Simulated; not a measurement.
## Density of states of CaCuO₂

```cif
data_structure
_symmetry_space_group_name_H-M 'P 1'
_symmetry_Int_Tables_number 1
_cell_length_a 3.8970
_cell_length_b 3.8970
_cell_length_c 3.2110
_cell_angle_alpha 90.000
_cell_angle_beta 90.000
_cell_angle_gamma 90.000
_cell_volume 48.76
loop_
_atom_site_label
_atom_site_type_symbol
_atom_site_fract_x
_atom_site_fract_y
_atom_site_fract_z
_atom_site_occupancy
Ca1 Ca 0.50000 0.50000 0.50000 1
Cu1 Cu 0.00000 0.00000 0.00000 1
O1 O 0.00000 0.50000 0.00000 1
O2 O 0.50000 0.00000 0.00000 1
```

The runs use the primitive cell with vectors (3.897, 0.000, 0.000), (0.000, 3.897, 0.000), (0.000, 0.000, 3.211) Å, to which the k mesh refers.

The cell is COD entry 1525980, which may be a prediction rather than a measurement; nothing was relaxed.

The calculation used an electronic-structure code, DFT, PBE, all-electron LAPW, scalar-relativistic.

Settings: a Γ-centred 9×9×10 k mesh, Fermi–Dirac smearing of 0.08 eV, basis error target 0.5 meV/atom, no spin polarisation.

Q: Where is the centre of the filled Cu 3d states between -14 eV and the top of the filled states?

A: -2.54 eV from the Fermi level.

Q: Tabulate the density of states.

A: States per eV and cell, averaged over 0.4 eV, from -7.0 to 5.6 eV, with energies (bin centres) from the Fermi level; empty bins are left out. The partial columns, the largest 5 alone, are projections on Löwdin-orthogonalised atomic shells (those that the program's projection atoms carry: the occupied ones and, for some elements, an empty d or f shell; other empty shells have no column), summed over atoms of an element. Weights on diffuse s and p shells depend on that basis and aren't pure angular character.
```csv
E (eV),total,O 2p,Cu 3d,Cu 4s,Ca 4s,O 2s
-6.9,0.03,0.02,0.00,0.01,0.00,0.00
-6.5,0.32,0.22,0.02,0.07,0.00,0.00
-6.1,0.82,0.56,0.10,0.14,0.00,0.01
-5.7,1.73,1.09,0.41,0.20,0.00,0.02
-5.3,1.45,0.89,0.44,0.08,0.01,0.01
-4.9,2.38,1.41,0.84,0.04,0.03,0.02
-4.5,4.26,2.84,1.12,0.02,0.15,0.02
-4.1,3.57,2.27,1.07,0.02,0.09,0.02
-3.7,3.17,1.69,1.34,0.02,0.04,0.02
-3.3,4.23,2.06,2.00,0.03,0.03,0.01
-2.9,3.24,0.93,2.12,0.11,0.03,0.01
-2.5,4.33,0.81,3.33,0.10,0.03,0.01
-2.1,4.26,2.03,1.99,0.05,0.03,0.04
-1.7,4.36,1.85,2.31,0.05,0.03,0.03
-1.3,5.60,2.97,2.38,0.02,0.06,0.02
-0.9,6.13,3.25,2.63,0.02,0.03,0.03
-0.5,1.78,0.86,0.80,0.04,0.00,0.04
-0.1,0.95,0.36,0.48,0.05,0.00,0.04
0.3,0.62,0.27,0.30,0.02,0.00,0.02
0.7,0.54,0.25,0.25,0.01,0.00,0.02
1.1,0.45,0.23,0.20,0.01,0.00,0.01
1.5,0.46,0.23,0.18,0.00,0.00,0.01
1.9,0.37,0.17,0.12,0.01,0.00,0.01
2.3,0.23,0.03,0.02,0.04,0.01,0.02
2.7,0.32,0.03,0.02,0.06,0.01,0.02
3.1,0.45,0.05,0.02,0.08,0.02,0.03
3.5,0.65,0.08,0.02,0.12,0.04,0.04
3.9,1.10,0.16,0.03,0.20,0.09,0.05
4.3,1.33,0.20,0.04,0.23,0.14,0.05
4.7,0.82,0.11,0.02,0.15,0.07,0.03
5.1,0.46,0.05,0.01,0.06,0.03,0.02
5.5,1.61,0.15,0.03,0.20,0.05,0.04
```

Time and hardware: the run behind this (4 atoms in its input) took 54 s (wall time) on one thread (processor not recorded). The program was a development build.
